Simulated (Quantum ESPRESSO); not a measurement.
**BP (F-43m): from the cell to the phonon bands**

Wanted: phonon bands, density of states and zone-centre response of BP (F-43m).

Calculated with Quantum ESPRESSO 7.5; DFT LDA, scalar-relativistic, plane waves, PseudoDojo norm-conserving pseudopotentials.

The experiments to compare with:

“Thermal expansion coefficients of high thermal conducting BAs and BP materials” (2019, arxiv:1906.04101) reports for BP, zinc blende, by single-crystal XRD (Mo K-alpha) (metal-flux-grown single crystal, 100 K): lattice constant a (cubic a at 100 K) 4.5383 ± 0.0008 Å.

“Boron phosphide under pressure: in situ study by Raman scattering and X-ray diffraction” (2015, arxiv:1505.05714) reports for BP, zinc blende, by Raman scattering, 514.5 nm, backscattering (synthetic BP; powder or crystal not specified, 300 K): Raman mode (TO at Gamma (T2), ambient spectrum) 794 cm⁻¹ [very weak band; the pressure fit in the same paper quotes about 797 cm-1].

This is a report of a sequence of runs, with most program output left out.

**1. Set-up**

Symmetry: F-43m, No. 216, cubic system. The conventional cell has a = 4.538 Å, b = 4.538 Å, c = 4.538 Å, α = 90.00°, β = 90.00°, γ = 90.00°. Nearest to B lie 4 P at 1.97 Å. Nearest to P lie 4 B at 1.97 Å. Farther neighbours are not listed.

Structure file:

```cif
data_structure
_symmetry_space_group_name_H-M 'P 1'
_symmetry_Int_Tables_number 1
_cell_length_a 3.2089
_cell_length_b 3.2089
_cell_length_c 3.2089
_cell_angle_alpha 60.000
_cell_angle_beta 60.000
_cell_angle_gamma 60.000
_cell_volume 23.36
loop_
_atom_site_label
_atom_site_type_symbol
_atom_site_fract_x
_atom_site_fract_y
_atom_site_fract_z
_atom_site_occupancy
B1 B 0.00000 0.00000 0.00000 1
P2 P 0.25000 0.25000 0.25000 1
```

**2. A probe with smearing**

A cheap run with smearing and empty bands tells whether the crystal has a gap, which decides between fixed occupations and smearing later on.

probe.in

```
 &control
    calculation='scf',
    prefix='x',
    outdir='./tmp',
    pseudo_dir='./pseudo',
    tprnfor=.true.,
    tstress=.true.,
    verbosity='high',
 /
 &system
    ibrav=0,
    nat=2,
    ntyp=2,
    ecutwfc=84.0,
    occupations='smearing',
    smearing='gaussian',
    degauss=0.01,
 /
 &electrons
    conv_thr=1.0d-07,
    mixing_beta=0.7,
    electron_maxstep=100,
 /
ATOMIC_SPECIES
 B      10.8100  B.upf
 P      30.9738  P.upf
CELL_PARAMETERS angstrom
    -2.269000000    0.000000000    2.269000000
     0.000000000    2.269000000    2.269000000
    -2.269000000    2.269000000    0.000000000
ATOMIC_POSITIONS crystal
 B      0.000000000   0.000000000   0.000000000
 P      0.250000000   0.250000000   0.250000000
K_POINTS automatic
 6 6 6 0 0 0
```

Run with:

```sh
> OMP_NUM_THREADS=1 mpirun -n 4 pw.x -nk 4 -in probe.in > probe.out
```

Wall time 1.5 s (4 MPI ranks of Arm Neoverse V2, shared host).

This step gave:

```yaml
volume_per_atom: 11.68 Å³
pressure: -5.431 GPa
gap_on_the_k_mesh: 1.315 eV
```

A gap of 1.3 eV opens on this mesh, so the crystal is taken as an insulator; the start stands at -5.4 GPa.

**3. Relaxing the cell and atoms**

The relaxation runs at a cutoff a fifth above that of the response, since stress converges more slowly with the basis than frequencies do. Forces and stress are brought to rest with tight thresholds.

relax.in

```
 &control
    calculation='vc-relax',
    prefix='x',
    outdir='./tmp',
    pseudo_dir='./pseudo',
    tprnfor=.true.,
    tstress=.true.,
    forc_conv_thr=2.0d-05,
    etot_conv_thr=1.0d-07,
    nstep=40,
 /
 &system
    ibrav=0,
    nat=2,
    ntyp=2,
    ecutwfc=101,
    occupations='fixed',
    nbnd=6,
 /
 &electrons
    conv_thr=1.0d-11,
    mixing_beta=0.7,
    electron_maxstep=100,
 /
 &ions
 /
 &cell
    press_conv_thr=0.2,
 /
ATOMIC_SPECIES
 B      10.8100  B.upf
 P      30.9738  P.upf
CELL_PARAMETERS angstrom
    -2.269000000    0.000000000    2.269000000
     0.000000000    2.269000000    2.269000000
    -2.269000000    2.269000000    0.000000000
ATOMIC_POSITIONS crystal
 B      0.000000000   0.000000000   0.000000000
 P      0.250000000   0.250000000   0.250000000
K_POINTS automatic
 10 10 10 0 0 0
```

Run with:

```sh
> OMP_NUM_THREADS=1 mpirun -n 4 pw.x -nk 4 -in relax.in > relax.out
```

Elapsed: 15 s, on 4 MPI ranks; 58 s of CPU time.

The steps of the relaxation:

```csv
step,energy less that of the first step (eV),largest force (eV/Å),pressure (GPa),volume (Å³)
1,0.0000,0.0000,-5.55,23.36
2,-0.0135,0.0000,-0.93,22.71
3,-0.0138,0.0000,0.04,22.58
4,-0.0138,0.0000,0.00,22.59
5,-0.0138,0.0000,0.00,22.59
```

```csv
"conventional cell, symmetrised",before,after,change
a (Å),4.538,4.487,-1.1 %
b (Å),4.538,4.487,-1.1 %
c (Å),4.538,4.487,-1.1 %
volume (Å³/atom),11.68,11.29,-3.3 %
```

Final coordinates:

```
B P
1.0
    -2.24355    0.00000    2.24355
     0.00000    2.24355    2.24355
    -2.24355    2.24355    0.00000
B P
1 1
Cartesian
  0.0000 0.0000 0.0000
  -1.1218 1.1218 1.1218
```

The last row of the table of steps is pw.x's closing run on a basis chosen anew for the final cell, so its energy can jump.

Numbers from this step:

- volume per atom: 11.29 Å³
- pressure: -0.001 GPa
- gap on the k-mesh: 1.163 eV

The volume changes by -3.3 % from the cell with which this run began.

**4. Self-consistent run for the response**

Perturbation theory inherits every error of the wavefunctions, so the threshold is set near the limit of the arithmetic. With a gap, occupations are fixed, which also allows the response to an electric field.

scf.in

```
 &control
    calculation='scf',
    prefix='x',
    outdir='./tmp',
    pseudo_dir='./pseudo',
    tprnfor=.true.,
    tstress=.true.,
 /
 &system
    ibrav=0,
    nat=2,
    ntyp=2,
    ecutwfc=84.0,
    occupations='fixed',
    nbnd=6,
 /
 &electrons
    conv_thr=1.0d-12,
    mixing_beta=0.7,
    electron_maxstep=100,
 /
ATOMIC_SPECIES
 B      10.8100  B.upf
 P      30.9738  P.upf
CELL_PARAMETERS angstrom
    -2.243553682    0.000000000    2.243553682
     0.000000000    2.243553682    2.243553682
    -2.243553682    2.243553682    0.000000000
ATOMIC_POSITIONS crystal
 B      0.000000000   0.000000000   0.000000000
 P      0.250000000   0.250000000   0.250000000
K_POINTS automatic
 12 12 12 0 0 0
```

Run with:

```sh
> OMP_NUM_THREADS=1 mpirun -n 4 pw.x -nk 4 -in scf.in > scf.out
```

It took 4.4 s on 4 MPI ranks.

This step gave:

- pressure: -0.01 GPa
- gap on the k-mesh: 1.157 eV

The cell stands at -0.01 GPa, close enough for phonons.

**5. Linear response on the mesh**

Linear response treats each wavevector in the unit cell, with no supercell; the 4×4×4 mesh fixes the range of the force constants to be had.

ph.in

```
phonons
 &inputph
    prefix='x',
    outdir='./tmp',
    fildyn='x.dyn',
    tr2_ph=1.0d-18,
    epsil=.true.,
    ldisp=.true.,
    nq1=4,
    nq2=4,
    nq3=4,
 /
```

Run with:

```sh
> OMP_NUM_THREADS=1 mpirun -n 4 ph.x -nk 4 -in ph.in > ph.out
```

Wall time 36 min (4 MPI ranks); 2.4 h of CPU time.

Read from the output:

| Item | Value |
| --- | --- |
| miss of the charge sum rule | 0.003640 e |
| largest acoustic frequency at the zone centre before the sum rule | -0.53 cm⁻¹ |
| highest optical zone-centre mode (no LO-TO term) | 821.2 cm⁻¹ |
| lowest optical zone-centre mode | 821.2 cm⁻¹ |
| mean high-frequency dielectric constant | 9.159 |
| largest Born charge in size (third of the trace) | 0.6452 e |
| lowest mode on the q mesh (acoustic ones at the zone centre apart) | 179.0 cm⁻¹ |

Frequencies (cm⁻¹) at each irreducible wavevector; negative means imaginary. Frequencies by wavevector:

```csv
q (fractions),star,mode 1,mode 2,mode 3,mode 4,mode 5,mode 6
0 0 0,1,-0.53,-0.53,-0.53,821.2,821.2,821.2
0 0 0.25,8,179,179,352.2,794.9,794.9,810.5
0 0 -0.5,4,223.8,223.8,518,775.9,782.7,782.7
0 0.25 0.25,6,241.2,241.2,368.1,765.9,765.9,823.6
0 0.25 -0.5,24,284.8,367.8,465.3,718.4,747,805.6
0 0.25 -0.25,12,263,358.1,418.8,730.2,758.5,807.6
0 -0.5 -0.5,3,313,313,536.8,729.7,729.7,804.2
0.25 -0.5 -0.25,6,370.6,417.7,444.3,683.8,729.7,802.1
```

Born charge (rows field, columns displacement), before the sum rule (e), principal values of the symmetric part by kind of site:

```csv
atom,atoms with these values,low,middle,high,mean
B1,1,-0.6452,-0.6452,-0.6452,-0.6452
P2,1,0.6415,0.6415,0.6415,0.6415
```

In full for P2:

```
0.6415 0.0000 0.0000
0.0000 0.6415 0.0000
0.0000 0.0000 0.6415
```

High-frequency dielectric tensor:

```
9.16 0.00 0.00
0.00 9.16 0.00
0.00 0.00 9.16
```

The acoustic modes at Γ come out as far as 0.5 cm⁻¹ from zero, where they should vanish, a small numerical error; the Born charges miss their sum rule by 0.0036 e, which is good.

**6. Force constants in real space**

The dynamical matrices of the mesh are Fourier-transformed to force constants in real space, after the long-range dipole part is taken out.

q2r.in

```
 &input
    fildyn='x.dyn',
    zasr='simple',
    flfrc='x.fc',
 /
```

Run with:

```sh
> q2r.x < q2r.in > q2r.out
```

The job ended after 0.48 s (1 thread).

**7. Interpolated phonon bands**

From the force constants any wavevector is cheap; points of the mesh come back as solved, but for the sum rule and, in polar crystals, the LO-TO term at Γ; the rest is interpolation.

matdyn.in

```
 &input
    asr='simple',
    flfrc='x.fc',
    flfrq='x.freq',
    flvec='x.modes',
    q_in_band_form=.true.,
    q_in_cryst_coord=.true.,
 /
8
  0.0000000   0.0000000   0.0000000  12  ! GAMMA
  0.0000000   0.5000000   0.5000000  12  ! X
  0.0000000   0.6250000   0.3750000   1  ! U
 -0.3750000   0.3750000   0.0000000  12  ! K
  0.0000000   0.0000000   0.0000000  12  ! GAMMA
  0.0000000   0.5000000   0.0000000  12  ! L
 -0.2500000   0.5000000   0.2500000  12  ! W
  0.0000000   0.5000000   0.5000000   1  ! X
```

Run with:

```sh
> matdyn.x -in matdyn.in > matdyn.out
```

Wall time 0.48 s (1 thread).

Numbers from this step:

* lowest frequency on the path: 0 cm⁻¹

Matdyn.x, sum rule simple. The phonon branches at the labelled points (cm⁻¹):

```csv
point,branch 1,branch 2,branch 3,branch 4,branch 5,branch 6
Γ,0,0,0,821,821,829
halfway,241,241,368,766,766,824
X,313,313,537,730,730,804
halfway,313,346,521,717,730,805
U,310,405,480,692,734,809
jump to K,310,405,480,692,734,809
halfway,216,285,364,772,780,807
Γ,0,0,0,821,821,829
halfway,179,179,352,795,795,811
L,224,224,518,776,783,783
halfway,289,348,481,711,754,805
W,371,418,444,684,730,802
halfway,341,350,506,708,730,804
X,313,313,537,730,730,804
```

All branches are real along the path.

**8. Sums over the zone**

Sums over the zone need many more wavevectors than were solved, so the interpolation is sampled on a dense mesh.

matdyn.in

```
 &input
    asr='simple',
    flfrc='x.fc',
    dos=.true.,
    fldos='x.dos',
    nk1=17,
    nk2=17,
    nk3=17,
    deltaE=1.0,
 /
```

Run with:

```sh
> matdyn.x -in matdyn.in > matdyn.out
```

The job ended after 7.5 s (1 thread).

Read from the output:

```yaml
share_of_modes_beyond_3i_cm_minus1_on_the_dense_interpolated_mesh: 0
zero_point_energy_per_atom: 102.9 meV
heat_capacity_at_300_k: 14.46 J/(mol atoms K)
vibrational_entropy_at_300_k: 9.841 J/(mol atoms K)
```

The phonon density of states has structure finer than the step of the table below, so its rows give means over 20 cm⁻¹, whole bins alone (the curve runs from 0 to 830 cm⁻¹). Peaks (cm⁻¹: height): total 315.0: 0.0165, 735.0: 0.0329, 805.0: 0.124; B 735.0: 0.0272, 805.0: 0.109; P 315.0: 0.0135, 465.0: 0.0135, 735.0: 0.00571, 805.0: 0.0145.

Tetrahedra. Table of phonon density of states by wavenumber; means over each step; values in 1/cm⁻¹/cell:

```csv
wavenumber (cm⁻¹),total,B,P
20,7.5e-6,0,6.3e-6
40,3.6e-5,1.0e-5,2.8e-5
60,1.6e-4,4.5e-5,1.2e-4
80,3.1e-4,8.1e-5,2.2e-4
100,5.6e-4,1.4e-4,4.2e-4
120,8.2e-4,2.1e-4,6.2e-4
140,0.00123,3.0e-4,9.3e-4
160,0.00174,4.3e-4,0.00132
180,0.00252,6.0e-4,0.00191
200,0.00368,8.6e-4,0.00282
220,0.00643,0.00147,0.00496
240,0.00950,0.00211,0.00740
260,0.0103,0.00220,0.00814
280,0.0114,0.00231,0.00910
300,0.0136,0.00259,0.0110
320,0.0141,0.00251,0.0116
340,0.0102,0.00167,0.00849
360,0.00821,0.00126,0.00695
380,0.00743,0.00107,0.00635
400,0.00750,0.00101,0.00649
420,0.00474,6.2e-4,0.00413
440,0.00660,6.1e-4,0.00600
460,0.0134,7.8e-4,0.0127
480,0.00916,4.3e-4,0.00873
500,0.00478,1.5e-4,0.00463
520,0.00145,2.9e-5,0.00143
540,8.4e-5,0,8.3e-5
560,0,0,0
580,0,0,0
600,0,0,0
620,0,0,0
640,0,0,0
660,0,0,0
680,0.00176,0.00173,2.8e-5
700,0.0111,0.0105,5.4e-4
720,0.0132,0.0116,0.00155
740,0.0279,0.0229,0.00493
760,0.0221,0.0178,0.00437
780,0.0166,0.0130,0.00368
800,0.0458,0.0395,0.00623
820,0.0115,0.00937,0.00212
```

Harmonic thermodynamic functions per atom, summed over the density of states scaled to three modes an atom; melting is ignored. Thermodynamic functions:

```csv
T (K),F_vib (meV/atom),S (J/mol-atom/K),C_V (J/mol-atom/K)
0,102.9,0,0
50,102.9,0.096,0.365
100,102.7,1.019,2.898
200,99.66,5.027,9.326
300,91.97,9.841,14.46
400,79.33,14.5,17.81
500,62.07,18.72,19.91
600,40.69,22.47,21.24
700,15.64,25.82,22.12
800,-12.7,28.81,22.73
900,-43.99,31.52,23.16
1000,-77.94,33.97,23.49
```

At 300 K the heat capacity has reached 58 % of the Dulong-Petit value.

**9. Zone-centre analysis**

A rigid shift of the crystal must cost nothing, but grids and finite bases break this; the acoustic sum rule is imposed before the matrix is diagonalised again. With Born charges the intensities follow, and the static dielectric tensor.

dynmat.in

```
 &input
    fildyn='x.dyn1',
    asr='simple',
    fileig='dynmat.eig',
    lperm=.true.,
 /
```

Run with:

```sh
> dynmat.x -in dynmat.in > dynmat.out
```

It took 0.47 s on 1 thread.

This step gave:

```
mean static dielectric constant : 9.326
```

Unit eigenvectors of the mass-weighted matrix after the sum rule; no LO-TO term. Modes at Γ, with each element's share of the kinetic energy:

```csv
mode,frequency (cm⁻¹),symmetry,B %,P %
1,0.0,acoustic,26,74
2,0.0,acoustic,26,74
3,0.0,acoustic,26,74
4,821.2,T2,74,26
5,821.2,T2,74,26
6,821.2,T2,74,26
```

Displacements in mode 5 (821.2 cm⁻¹), the largest set to 1:
```
B1   0.00  0.00  1.00
P2   0.00  0.00 -0.35
```

Degenerate modes summed, no LO-TO term. Lines of the infrared spectrum (strongest = 100):

```csv
position (cm⁻¹),lines merged,label,"IR intensity, relative"
821,3,T2,100
```

Static dielectric tensor (ions relaxed, fixed cell):

```
9.33 0.00 0.00
0.00 9.33 0.00
0.00 0.00 9.33
```

The rule moves no optical mode by more than 0.1 cm⁻¹.

**10. Sum rules set otherwise: a sum rule for molecules or wires on a crystal**

This rule also removes rotations, which suits wires and not a crystal; it is tried to see the harm.

dynmat.in

```
 &input
    fildyn='x.dyn1',
    asr='one-dim',
    fileig='dynmat.eig',
    lperm=.true.,
 /
```

Run with:

```sh
> dynmat.x -in dynmat.in > dynmat.out
```

Wall time 0.47 s (1 thread).

The program raised no error, yet the settings are not those of a careful run.

The fault: a sum rule for molecules or wires on a crystal; 1 optical mode is projected out to zero frequency, as if it were a rotation.

For a crystal the rule has to be 'simple' or 'crystal'.

Zone-centre frequencies as printed; negative means imaginary. Modes:

```csv
mode,frequency (cm⁻¹)
1,0
2,0
3,0
4,0
5,821.2
6,821.2
```

**11. Sum rules set otherwise (asr crystal)**

The rule can be imposed in more than one way; the choices should agree where the raw error is small.

dynmat.in

```
 &input
    fildyn='x.dyn1',
    asr='crystal',
    fileig='dynmat.eig',
    lperm=.true.,
 /
```

Run with:

```sh
> dynmat.x -in dynmat.in > dynmat.out
```

Run time: 0.47 s. Hardware: 1 thread.

Zone-centre frequencies as printed; negative means imaginary. Modes:

```csv
mode,frequency (cm⁻¹)
1,0
2,0
3,0
4,821.2
5,821.2
6,821.2
```

Against the first rule no mode moves by more than 0.1 cm⁻¹.

**12. The LO-TO splitting (1 0 0)**

A longitudinal polar mode sets up a macroscopic field that stiffens it; the term hangs on the direction from which q goes to zero.

dynmat.in

```
 &input
    fildyn='x.dyn1',
    asr='simple',
    fileig='dynmat.eig',
    q(1)=1.0,
    q(2)=0.0,
    q(3)=0.0,
 /
```

Run with:

```sh
> dynmat.x -in dynmat.in > dynmat.out
```

Run time: 0.47 s. Hardware: 1 thread.

Numbers from this step:

* highest mode moved by the LO-TO term: 828.6 cm⁻¹

Zone-centre frequencies as printed; negative means imaginary. Modes:

```csv
mode,frequency (cm⁻¹)
1,0
2,0
3,0
4,821.2
5,821.2
6,828.6
```

The field moves one mode, from 821 to 829 cm⁻¹; the others stay.

(Part 1 of 2 ends here.)

[Host names and launcher messages were left out of these logs when they were recorded.]

[Logs are printed without paths, hosts, clocks, repeated set-up lines and the standing remarks that a program may print on its own settings, such as how far it seeks lower states.]

[Hosts, paths, dates, database ids (printed as entryN), source tags and the programs' standing remarks are cut or masked in the printed files.]
